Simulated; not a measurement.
TlBr with fluorine replacing Br: gradients before and after relaxing the atoms

Start: a supercell of TlBr (space group Cmcm) built from a Materials Project structure (computed, not necessarily an observed phase), with all atoms left at the host's positions.

```cif
data_Tl12Br11F
_symmetry_space_group_name_H-M 'Amm2'
_symmetry_Int_Tables_number 38
_cell_length_a 9.9435
_cell_length_b 13.2585
_cell_length_c 12.4445
_cell_angle_alpha 90.000
_cell_angle_beta 90.000
_cell_angle_gamma 90.000
loop_
_atom_site_label
_atom_site_type_symbol
_atom_site_symmetry_multiplicity
_atom_site_Wyckoff_symbol
_atom_site_fract_x
_atom_site_fract_y
_atom_site_fract_z
Tl1 Tl 4 c 0.2500 0.5000 0.2223
Tl3 Tl 8 f 0.2500 0.6667 0.7223
Tl7 Tl 2 b 0.5000 0.5000 0.4444
Tl8 Tl 2 a 0.0000 0.5000 0.4444
Tl9 Tl 4 e 0.5000 0.6667 0.9444
Tl10 Tl 4 d 0.0000 0.6667 0.9444
F F 2 b 0.5000 0.5000 0.6966
Br14 Br 2 a 0.0000 0.5000 0.6966
Br15 Br 4 e 0.5000 0.6667 0.1966
Br16 Br 4 d 0.0000 0.6667 0.1966
Br19 Br 4 c 0.2500 0.5000 0.9701
Br21 Br 8 f 0.2500 0.6667 0.4701
```

One atom of each set is listed; the run and its k-mesh use a cell of 24 atoms with edges of 9.09, 12.44, 9.94 Å.

The numbers come from a DFT calculation (PBE, plane waves and PAW, scalar-relativistic, 420 eV cutoff, Γ-centred 3×3×2 k-points, Fermi–Dirac smearing 0.01 eV).

The largest force at the start is 0.56 eV/Å. Relaxing the ions at fixed cell moves them by 0.414 Å at most (atom 7, Tl) and 0.162 Å rms.

```json
{"site": "Tl1", "moved (Å)": "0.015", "first shell before": "7 Br at 3.14–3.79 Å; also 2 Tl at 3.72 Å", "first shell after": "7 Br at 3.18–3.77 Å; also 2 Tl at 3.72–4.05 Å", "V_zz before (10²¹ V/m²)": "3.40", "η before": "0.69"}
{"site": "Tl3", "moved (Å)": "0.257", "first shell before": "6 Br at 3.14–3.79 Å; also 1 F at 3.34 Å, 2 Tl at 3.72 Å", "first shell after": "4 Br at 3.12–3.47 Å; also 1 F at 3.13 Å, 1 Tl at 3.71 Å, 2 Br at 3.71–3.92 Å", "V_zz before (10²¹ V/m²)": "6.19", "η before": "0.53"}
{"site": "Tl7", "moved (Å)": "0.414", "first shell before": "1 F at 3.14 Å, 6 Br at 3.34–3.79 Å; also 2 Tl at 3.72 Å", "first shell after": "1 F at 2.44 Å, 4 Br at 3.34 Å", "V_zz before (10²¹ V/m²)": "6.78", "η before": "0.59"}
{"site": "Tl8", "moved (Å)": "0.001", "first shell before": "7 Br at 3.14–3.79 Å; also 2 Tl at 3.72 Å", "first shell after": "7 Br at 3.13–3.81 Å; also 2 Tl at 3.72 Å", "V_zz before (10²¹ V/m²)": "3.29", "η before": "0.56"}
{"site": "Tl9", "moved (Å)": "0.053", "first shell before": "6 Br at 3.14–3.79 Å; also 2 Tl at 3.72 Å, 1 F at 3.79 Å", "first shell after": "6 Br at 3.10–3.81 Å; also 2 Tl at 3.71 Å", "V_zz before (10²¹ V/m²)": "3.33", "η before": "0.35"}
{"site": "Tl10", "moved (Å)": "0.066", "first shell before": "7 Br at 3.14–3.79 Å; also 2 Tl at 3.72 Å", "first shell after": "7 Br at 3.18–3.85 Å; also 2 Tl at 3.94 Å", "V_zz before (10²¹ V/m²)": "3.10", "η before": "0.46"}
{"site": "F", "moved (Å)": "0.281", "first shell before": "7 Tl at 3.14–3.79 Å", "first shell after": "1 Tl at 2.44 Å", "V_zz before (10²¹ V/m²)": "-0.35", "η before": "0.70"}
{"site": "Br14", "moved (Å)": "0.004", "first shell before": "7 Tl at 3.14–3.79 Å", "first shell after": "7 Tl at 3.13–3.85 Å", "V_zz before (10²¹ V/m²)": "-0.64", "η before": "0.59"}
{"site": "Br15", "moved (Å)": "0.018", "first shell before": "7 Tl at 3.14–3.79 Å", "first shell after": "5 Tl at 3.10–3.36 Å; also 1 Tl at 3.81 Å", "V_zz before (10²¹ V/m²)": "1.42", "η before": "0.90"}
{"site": "Br16", "moved (Å)": "0.198", "first shell before": "7 Tl at 3.14–3.79 Å", "first shell after": "7 Tl at 3.18–3.81 Å", "V_zz before (10²¹ V/m²)": "1.41", "η before": "0.46"}
{"site": "Br19", "moved (Å)": "0.072", "first shell before": "7 Tl at 3.14–3.79 Å", "first shell after": "7 Tl at 3.18–3.71 Å", "V_zz before (10²¹ V/m²)": "1.11", "η before": "0.70"}
{"site": "Br21", "moved (Å)": "0.049", "first shell before": "7 Tl at 3.14–3.79 Å", "first shell after": "7 Tl at 3.12–3.92 Å", "V_zz before (10²¹ V/m²)": "1.18", "η before": "0.80"}
```

Question: How do the gradients change?

Answer: 

```tsv
site	V_zz after	η after	change of V_zz
Tl1	-2.66	0.44	–
Tl3	8.95	0.49	+2.76
Tl7	-11.90	0.36	-18.68
Tl8	3.14	0.82	-0.15
Tl9	3.91	0.59	+0.58
Tl10	2.56	0.27	-0.54
F	1.40	0.62	–
Br14	4.04	0.99	–
Br15	-0.22	0.41	–
Br16	-1.80	0.00	–
Br19	1.54	0.48	–
Br21	-2.24	0.62	–
```

The largest change of V_zz along a kept axis is on Tl7, from 6.78 to -11.90. Small gradients that grow severalfold: F (-0.35 to 1.40). In per cent, |V_zz| changes by -17 to +45 on Tl (all sites that start above 0.5, bar those whose gradient vanishes or changes sign or whose main axis turns by over 40°). Where |V_zz| stays above 0.1 and the axes keep their order, η moves most on Tl8, from 0.56 to 0.82. On Tl7 V_xx and V_yy change places (or their axes turn by over 50°), so the two values of η hide a larger change. V_zz changes sign on Tl7 (same axis). On Tl1, Br15, Br16, Br21, Br19, Br14, F the largest principal value lies along another axis in the second run, so the two V_zz can't be compared directly. The host's own positions weren't relaxed first, so part of the change far from the defect can be the host's relaxation.

The defect repeats with the cell of 24 atoms, so it feels its images: sites between two images don't show the values beside a lone defect, and zeros or small values of η there can come from the images' arrangement. Br and Tl carry a gradient in the pure host already, so the values there aren't the defect's effect alone. Spin–orbit coupling is left out, which by the program's warning shifts gradients at and beside heavy atoms such as Tl by some per cent, and by up to a factor of two.
Before: The neighbours have not yet relaxed around the defect (largest force 0.56 eV/Å), so a real crystal will differ.
After: The relaxation keeps the site symmetry mm2 of the start, so the impurity can move only along its axis; a start off the site could end lower.

Of two timed runs behind this (inputs of 24 atoms), the shorter took 2.7 min of wall time and the longer 11 min, on one thread of Arm Neoverse V1. Launch command: `dft run input.yaml --threads 1 --pin off --max-ram 3072MiB --backend cpu --events-out ev --progress --plain --runs-dir out`. The machines were shared, and the program was a development build.
